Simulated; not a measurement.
## TiCd: course of a relaxation

All numbers below come from DFT PBE, scalar-relativistic, plane waves, PAW. (420 eV cutoff, 14×14×10 k-mesh, Gaussian smearing of 0.10 eV, no spin polarisation)

What was changed in TiHg: Hg → Cd on all its sites, cell and atoms relaxed.

Input:

```yaml
crystal:
  lattice:
    - [3.0983576328, 0.0, 0.0]
    - [0.0, 3.0983576328, 0.0]
    - [0.0, 0.0, 4.2365056703]
  atoms:
    - { symbol: Ti, position: [0.5, 0.5, 0.5] }
    - { symbol: Cd, position: [0.0, 0.0, 0.0] }
basis:
  ecutwfc: 420
kpoints:
  mp_grid: { grid: [14, 14, 10] }
hamiltonian:
  xc: pbe
scf:
  occupations: { method: gaussian, width: 0.1 }
output:
  forces: true
  stress: true
  eigenvalues: true
relax:
  adjacent_minimum: "off"
  f_tol: 0.01
  max_steps: 60
  cell: { stress_tol: 0.1 }
```

F is the free energy. Steps run on the plane waves of an earlier cell, but the last one, and at times one on the way, on a freshly chosen basis, so a repeated geometry can differ a little in energy.

Steps:

| step | F − F(1) (eV) | largest force component (eV/Å) | V (Å³/atom) | P (GPa) |
| --- | --- | --- | --- | --- |
| 1 | 0.0000 | 0.000 | 20.335 | -6.25 |
| 2 | -0.0500 | 0.000 | 17.912 | 4.82 |
| 3 | -0.0755 | 0.000 | 18.844 | -0.45 |
| 4 | -0.0777 | 0.000 | 18.764 | -0.09 |
| 5 | -0.0786 | 0.000 | 18.727 | 0.07 |
| 6 | -0.0786 | 0.000 | 18.739 | 0.01 |
| 7 | -0.0777 | 0.000 | 18.739 | 0.02 |

Relaxed structure:

```yaml
crystal:
  lattice:
    - [2.95563, 0.00000, 0.00000]
    - [0.00000, 2.95563, 0.00000]
    - [0.00000, 0.00000, 4.29014]
  atoms:
    - { symbol: Ti, position: [0.50000, 0.50000, 0.50000] }
    - { symbol: Cd, position: [0.00000, 0.00000, 0.00000] }
```

The structure is tetragonal, space group P4/mmm (No. 123). Conventional cell: a = 2.956 Å, b = 2.956 Å, c = 4.290 Å, α = 90.00°, β = 90.00°, γ = 90.00°. Ti (site symmetry 4/mmm) is surrounded by 4 Ti at 2.96 Å and 8 Cd at 2.99 Å. Around Cd (site symmetry 4/mmm) lie 4 Cd at 2.96 Å and 8 Ti at 2.99 Å.

The run converged. The run took about 22 core-seconds.